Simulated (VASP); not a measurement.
# TaS2 in VASP: further runs

The runs below take TaS2 through relaxation of shape and atoms at fixed volume, single point, with PBE.

All numbers are computed with VASP 6.6.1; they aren't measurements. Logs are shortened: lines on timing, memory, paths and dates and some standing lists are left out, and cuts for length are marked.

## 1. Starting point

The cell holds a slab with vacuum, 3 atoms: a = 3.314 Å, b = 3.314 Å, c = 21.116 Å, α = 90.00°, β = 90.00°, γ = 120.00°.

## 2. Relaxation of shape and atoms at fixed volume, PBE

INCAR reads:

```
SYSTEM = TaS2
  PREC = Accurate
  ENCUT = 520
  EDIFF = 1E-7
  ISMEAR = 0
  SIGMA = 0.05
  LREAL = .False.
  LASPH = .True.
  NELM = 60
  ALGO = Fast
  ISIF = 4
  LWAVE = .False.
  LCHARG = .False.
  LDIPOL = .True.
  IDIPOL = 3
  DIPOL = 0.5 0.5 0.500
  GGA = PE
  IBRION = 2
  NSW = 100
  EDIFFG = -0.003
```

KPOINTS reads:

```
Automatic mesh
0
Gamma
  12 12 1
  0 0 0
```

POSCAR reads:

```
TaS2
1.0
    3.3140000000      0.0000000000      0.0000000000
   -1.6570000000      2.8700081900      0.0000000000
    0.0000000000      0.0000000000     21.1161871890
Ta S
1 2
Direct
    0.0000000000      0.0000000000      0.5000000000
    0.3333333330      0.6666666670      0.4262133083
    0.3333333330      0.6666666670      0.5737866917
```

Potentials or basis: VASP PAW PBE potentials, release 64 (Ta_pv, S).

On the command line:

```sh
cat potpaw_PBE.64/Ta_pv/POTCAR potpaw_PBE.64/S/POTCAR > POTCAR
mpirun -np 1 vasp_std > vasp.out
```

OUTCAR:

```text
SYSTEM = TaS2
   PREC = Accurate
   ENCUT = 520
   EDIFF = 1E-7
   ISMEAR = 0
   LREAL = .False.
   LASPH = .True.
   NELM = 60
   ISIF = 4
   GGA = PE
   IBRION = 2
   NSW = 100
   EDIFFG = -0.003

 ion  position               nearest neighbor table
   1  0.000  0.000  0.500-   2 2.47   3 2.47   2 2.47   3 2.47   2 2.47   3 2.47
   2  0.333  0.667  0.426-   1 2.47   1 2.47   1 2.47
   3  0.333  0.667  0.574-   1 2.47   1 2.47   1 2.47

  LATTYP: Found a hexagonal cell.
 ALAT       =     3.3140000000
 C/A-ratio  =     6.3718126702

  Lattice vectors:

 A1 = (   3.3140000000,   0.0000000000,   0.0000000000)
 A2 = (  -1.6570000000,   2.8700081900,   0.0000000000)
 A3 = (   0.0000000000,   0.0000000000,  21.1161871890)

Analysis of symmetry for initial positions (statically):
=====================================================================
 Subroutine PRICEL returns:
 Original cell was already a primitive cell.

 Routine SETGRP: Setting up the symmetry group for a
 hexagonal supercell.

 Subroutine GETGRP returns: Found 12 space group operations
 (whereof 12 operations were pure point group operations)
 out of a pool of 24 trial point group operations.

The static configuration has the point symmetry D_3h.

Analysis of symmetry for dynamics (positions and initial velocities):
=====================================================================
 Subroutine PRICEL returns:
 Original cell was already a primitive cell.

 Routine SETGRP: Setting up the symmetry group for a
 hexagonal supercell.

 Subroutine GETGRP returns: Found 12 space group operations
 (whereof 12 operations were pure point group operations)
 out of a pool of 24 trial point group operations.

The dynamic configuration has the point symmetry D_3h.

 Subroutine INISYM returns: Found 12 space group operations
 (whereof 12 operations are pure point group operations),
 and found     1 'primitive' translations

----------------------------------------------------------------------------------------

                                     Primitive cell

  volume of cell :     200.8404

  direct lattice vectors                    reciprocal lattice vectors
     3.314000000  0.000000000  0.000000000     0.301750151  0.174215531  0.000000000
    -1.657000000  2.870008190  0.000000000     0.000000000  0.348431061  0.000000000
[... 103 lines left out ...]
  Fermi-wavevector in a.u.,A,eV,Ry     =   0.795000  1.502332  8.599220  0.632025
  Thomas-Fermi vector in A             =   1.901242
   LORBIT       =      0    0 simple, 1 ext, 2 COOP (PROOUT), +10 PAW based schemes
   GGA     = PE    functional components
   LHFCALC =     F    Hartree Fock is set to
   AEXX    =    0.0000 exact exchange contribution
   IVDW    =     0    specifies the selected vdW correction
   LEPSILON=     F    determine dielectric tensor
   LRPA    =     F    only Hartree local field effects (RPA)
 conjugate gradient relaxation of ions
 non-spin polarized calculation
 RMM-DIIS sequential band-by-band and
 Gauss-broadening in eV      SIGMA  =   0.05
  energy-cutoff  :      520.00
  volume of cell :      200.84
 maximum number of plane-waves:      5436
 NGX is ok and might be reduce to    28
   NGX = 13   NGY = 13   NGZ = 79

--------------------------------------- Ionic step        1  -------------------------------------------

 number of electron      22.9999997 magnetization

 Free energy of the ion-electron system (eV)
  ---------------------------------------------------
  ext. energy  EPLUGINS =         0.00000000
  ---------------------------------------------------
  free energy    TOTEN  =       -23.20929452 eV

  energy without entropy =      -23.20673140  energy(sigma->0) =      -23.20801296

------------------------ aborting loop because EDIFF is reached ----------------------------------------

  FORCE on cell =-STRESS in cart. coord.  units (eV):
  Direction    XX          YY          ZZ          XY          YZ          ZX
  --------------------------------------------------------------------------------------
  -------------------------------------------------------------------------------------
  Total        0.9940916      0.9940916      0.7644548      0.0000000      0.0000000      0.0000000
  in kB        7.9302308      7.9302308      6.0983345      0.0000000      0.0000000      0.0000000
  external PRESSURE =       7.3195987 kB  Pullay stress =       0.0000000 kB
[... 289 lines left out ...]
 number of electron      23.0000000 magnetization

 dipolmoment          -0.000000     -0.000000     -0.000000 electrons x Angstroem

 Free energy of the ion-electron system (eV)
  ---------------------------------------------------
  ext. energy  EPLUGINS =         0.00000000
  ---------------------------------------------------
  free energy    TOTEN  =       -23.21861462 eV

  energy without entropy =      -23.21583854  energy(sigma->0) =      -23.21722658

 E-fermi :  -2.8375     XC(G=0):  -3.5341

 val. band max:       -2.8896029376   @ k =   0.1667   0.1667   0.0000
 cond. band min:      -2.8161356953   @ k =   0.2500   0.0000   0.0000
 fundamental gap:      0.0734672423
 Fermi energy:        -2.8374687145

 k-point     1 :       0.0000    0.0000    0.0000
  band No.  band energies     occupation
      1     -37.4084      2.00000
      2     -37.3046      2.00000
      3     -37.3046      2.00000
      4     -16.8320      2.00000
      5     -15.2869      2.00000
      6      -8.3952      2.00000
      7      -5.2718      2.00000
      8      -5.2718      2.00000
      9      -4.3713      2.00000
     10      -4.1508      2.00000
     11      -4.1508      2.00000
     12      -1.8181      0.00000
     13       0.3955      0.00000
     14       0.3955      0.00000
[... 313 lines left out ...]
      4     -14.8932      2.00000
      5     -14.6834      2.00000
      6      -7.7593      2.00000
      7      -7.5012      2.00000
      8      -6.7160      2.00000
      9      -6.3194      2.00000
     10      -5.5533      2.00000
     11      -4.6133      2.00000
     12      -2.1624      0.00000
     13      -0.4968      0.00000
     14       1.4015      0.00000
     15       1.8579      0.00000

------------------------ aborting loop because EDIFF is reached ----------------------------------------

 vacuum level on the upper side and lower side of the slab       (xc-potential included)        -0.009        -0.009

  FORCE on cell =-STRESS in cart. coord.  units (eV):
  Direction    XX          YY          ZZ          XY          YZ          ZX
  --------------------------------------------------------------------------------------
  -------------------------------------------------------------------------------------
  Total       -0.0149030     -0.0149030     -0.0128070      0.0000000     -0.0000000      0.0000000
  in kB       -0.1188870     -0.1188870     -0.1021660      0.0000000     -0.0000000      0.0000000
  external PRESSURE =      -0.1133133 kB  Pullay stress =       0.0000000 kB
[... 18 lines left out ...]
  FREE ENERGIE OF THE ION-ELECTRON SYSTEM (eV)
  ---------------------------------------------------
  free  energy   TOTEN  =       -23.2186146218 eV

  energy  without entropy=      -23.2158385433  energy(sigma->0) =      -23.21722658

 reached required accuracy - stopping structural energy minimisation

 vacuum level on the upper side and lower side of the slab         3.059         3.059
```

Wall time 4.9 min (1 thread of Intel Xeon Platinum 8559C (Emerald Rapids), shared host); peak memory 0.41 GiB.

What came out:

```
Free energy               : -23.2186 eV
Energy gained by relaxing : 3.1 meV/atom
Ionic steps               : 9
Band gap on the k mesh    : none (metal or under the smearing width)
```

Forces on the atoms (eV/Å):
```
Ta   0.000  0.000  0.000
S    0.000  0.000 -0.002
S    0.000  0.000  0.002
```

The path:
```csv
step,energy change (eV),largest force (eV/Å),pressure (GPa)
1,0.0000,0.2527,0.73
2,-0.0049,0.0799,0.43
3,-0.0062,0.0759,0.15
4,-0.0090,0.0310,0.02
5,-0.0093,0.0113,-0.04
6,-0.0093,0.0099,-0.04
7,-0.0093,0.0030,-0.03
8,-0.0093,0.0019,-0.02
9,-0.0093,0.0022,-0.01
```

Final structure:
```xyz
3
Lattice="3.3399 0.0000 0.0000 -1.6699 2.8924 0.0000 0.0000 0.0000 20.7905" Properties=species:S:1:pos:R:3 pbc="T T T"
Ta    0.0000    0.0000   10.3952
S     0.0000    1.9283    8.8314
S     0.0000    1.9283   11.9591
```

## 3. Single point, PBE

INCAR reads:

```
SYSTEM = TaS2
PREC = Accurate
ENCUT = 520
EDIFF = 1E-7
ISMEAR = 0
SIGMA = 0.05
LREAL = .FALSE.
LASPH = .TRUE.
NELM = 60
ALGO = Fast
ISIF = 2
LWAVE = .FALSE.
LCHARG = .FALSE.
LDIPOL = .TRUE.
IDIPOL = 3
DIPOL = 0.5 0.5 0.500
GGA = PE
NBANDS = 18
LVHAR = .TRUE.
LVACPOTAV = .TRUE.
```

KPOINTS reads:

```
regular mesh
0
G
  18 18 1
  0 0 0
```

POSCAR reads:

```
TaS2                                    
1.0
    3.3398581772     -0.0000000000      0.0000000000
   -1.6699290886      2.8924020285     -0.0000000000
    0.0000000000      0.0000000000     20.7904773326
  Ta              S             
     1     2
Direct
     0.0000000000000000    0.0000000000000000    0.5000000000000000
     0.3333333329999988    0.6666666670000012    0.4247804184655132
     0.3333333329999988    0.6666666670000012    0.5752195815344868
```

Potentials or basis: VASP PAW PBE potentials, release 64 (Ta_pv, S).

On the command line:

```sh
cat potpaw_PBE.64/Ta_pv/POTCAR potpaw_PBE.64/S/POTCAR > POTCAR
mpirun -np 1 vasp_std > vasp.out
```

Wall time 3.2 min (1 thread of Intel Xeon Platinum 8559C (Emerald Rapids), shared host); peak memory 0.41 GiB.

Results (log left out):

| Property | Result |
| --- | --- |
| Free energy | -23.2185 eV |
| Largest force | 0.012 eV/Å |
| Band gap on the k mesh | none (metal or under the smearing width) |
| Work function of the upper face | 5.91 eV |
| Work function of the lower face | 5.91 eV |

Forces in eV/Å, atoms in the order of the input:
```
Ta   0.000  0.000  0.000
S    0.000  0.000  0.012
S    0.000  0.000 -0.012
```

Levels at points of the mesh, in eV from the Fermi level:
| k point | band 7 | band 8 | band 9 | band 10 | band 11 | band 12 | band 13 | band 14 | band 15 | band 16 |
| --- | --- | --- | --- | --- | --- | --- | --- | --- | --- | --- |
| (0.00, 0.00, 0.00) | -2.42 | -2.42 | -1.52 | -1.30 | -1.30 | 1.03 | 3.24 | 3.24 | 3.34 | 3.34 |
| (0.50, 0.00, 0.00) | -4.34 | -3.79 | -2.89 | -1.55 | -1.26 | -0.26 | 3.59 | 3.95 | 4.45 | 5.23 |

The run has no spin-orbit coupling, so splittings on Ta are missing.

## 4. Single point, PBE

INCAR is that of step 3.

KPOINTS reads:

```
regular mesh
0
G
  6 6 1
  0 0 0
```

POSCAR is that of step 3.

Potentials or basis: VASP PAW PBE potentials, release 64 (Ta_pv, S).

On the command line:

```sh
cat potpaw_PBE.64/Ta_pv/POTCAR potpaw_PBE.64/S/POTCAR > POTCAR
mpirun -np 1 vasp_std > vasp.out
```

OUTCAR:

```text
SYSTEM = TaS2
   PREC = Accurate
   ENCUT = 520
   EDIFF = 1E-7
   ISMEAR = 0
   LREAL = .FALSE.
   LASPH = .TRUE.
   NELM = 60
   ISIF = 2
   GGA = PE

 ion  position               nearest neighbor table
   1  0.000  0.000  0.500-   2 2.48   3 2.48   2 2.48   3 2.48   2 2.48   3 2.48
   2  0.333  0.667  0.425-   1 2.48   1 2.48   1 2.48
   3  0.333  0.667  0.575-   1 2.48   1 2.48   1 2.48

  LATTYP: Found a hexagonal cell.
 ALAT       =     3.3398581772
 C/A-ratio  =     6.2249581358

  Lattice vectors:

[... 327 lines left out ...]
  --------------------------------------------------------------------------------------
  -------------------------------------------------------------------------------------
  Total       -0.1006394     -0.1006394      0.1816484      0.0000000     -0.0000000      0.0000000
  in kB       -0.8028369     -0.8028369      1.4490758      0.0000000     -0.0000000      0.0000000
  external PRESSURE =      -0.0521993 kB  Pullay stress =       0.0000000 kB

 VOLUME and BASIS-vectors are now :
 -----------------------------------------------------------------------------
  energy-cutoff  :      520.00
  volume of cell :      200.84
      direct lattice vectors                 reciprocal lattice vectors
     3.339858177  0.000000000  0.000000000     0.299413911  0.172866702  0.000000000
    -1.669929089  2.892402028  0.000000000     0.000000000  0.345733404  0.000000000
     0.000000000  0.000000000 20.790477333     0.000000000  0.000000000  0.048098944

 POSITION                                       TOTAL-FORCE (eV/Angst)
 -----------------------------------------------------------------------------------
      0.00000      0.00000     10.39524         0.000000     -0.000000      0.000000
     -0.00000      1.92827      8.83139        -0.000000     -0.000000     -0.065384
     -0.00000      1.92827     11.95909        -0.000000      0.000000      0.065384
 -----------------------------------------------------------------------------------
    total drift:                                0.000002     -0.000001     -0.000000

  FREE ENERGIE OF THE ION-ELECTRON SYSTEM (eV)
  ---------------------------------------------------
  free  energy   TOTEN  =       -23.2045563625 eV

  energy  without entropy=      -23.1958991698  energy(sigma->0) =      -23.20022777

 vacuum level on the upper side and lower side of the slab         3.069         3.069
```

OSZICAR:

```text
N       E                     dE             d eps       ncg     rms          rms(c)
DAV:   1     0.131368019971E+03    0.13137E+03   -0.10589E+04   308   0.961E+02
DAV:   2    -0.111158684308E+02   -0.14248E+03   -0.14003E+03   322   0.204E+02
DAV:   3    -0.245942099139E+02   -0.13478E+02   -0.13421E+02   358   0.611E+01
[... 18 lines left out ...]
RMM:  22    -0.232045547959E+02   -0.44506E-06   -0.32392E-08   209   0.107E-03    0.970E-04
RMM:  23    -0.232045558420E+02   -0.10462E-05   -0.72609E-08   230   0.117E-03    0.260E-04
RMM:  24    -0.232045562054E+02   -0.36332E-06   -0.11978E-08   183   0.565E-04    0.292E-04
RMM:  25    -0.232045563287E+02   -0.12331E-06   -0.24208E-09   126   0.348E-04    0.167E-04
RMM:  26    -0.232045563625E+02   -0.33822E-07   -0.25957E-09   111   0.393E-04
   1 F= -.23204556E+02 E0= -.23200228E+02  d E =-.865719E-02
```

It took 51 s on 1 thread of Intel Xeon Platinum 8559C (Emerald Rapids), shared host; peak memory 0.35 GiB.

Results:

- Free energy: -23.2046 eV
- Largest force: 0.065 eV/Å
- Band gap on the k mesh: none (metal or under the smearing width)
- Work function of the upper face: 5.89 eV
- Work function of the lower face: 5.89 eV

Forces in eV/Å, atoms in the order of the input:
```
Ta   0.000  0.000  0.000
S    0.000  0.000 -0.065
S    0.000  0.000  0.065
```

Caveat: the k mesh is coarse (spacing up to 0.36 Å⁻¹), so the values aren't converged.

(Continued in part 2 of 2.)
